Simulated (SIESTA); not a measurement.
**TiS2 in SIESTA: the effect of pseudo set**

Crystal: TiS2.

```
Ti S
1.0
     3.41200    0.00000    0.00000
    -1.70600    2.95488    0.00000
     0.00000    0.00000    5.69500
Ti S
1 2
Direct
  0.00000 0.00000 0.00000
  0.66667 0.33333 0.75000
  0.33333 0.66667 0.25000
```

Alike in all runs:

```yaml
Program: SIESTA 5.4.2
Task: single point
Functional: PBE
Basis: DZP (energy shift 0.003 Ry; two zetas on semicore shells)
Grid_cutoff: 800 Ry
Energy_shift: 0.003 Ry
k_mesh: 9 × 9 × 5
Occupations: fermi-dirac, width 0.05 eV
Spin: no spin polarisation
```

```tsv
pseudo set	pressure (GPa)	largest force (eV/Å)
PseudoDojo 0.4 standard	1.1	0.10
PseudoDojo 0.4 stringent	1.1	0.10
PseudoDojo 0.5 standard	1.1	0.10
SG15 1.2	1.2	0.12
SPMS 1.0	0.5	0.08
unnamed-code NC	?	?
```

**Question.** What does the run with pseudo set unnamed-code NC give?

**Answer.** Pressure 0.9 GPa; largest force 0.09 eV/Å.

Caveats: the basis of atomic orbitals isn't converged, which shifts pressures, moduli and gaps.

Cost: 6 timed runs behind this (PBE single point; inputs of 3 atoms) took 75 to 96 s of wall time each (median 81 s), on one thread of Intel Xeon Platinum 8259CL (Skylake/Cascade Lake). Launch command of the longest: `siesta TiS2.fdf > TiS2.out 2>&1`. The hosts were shared with other jobs.
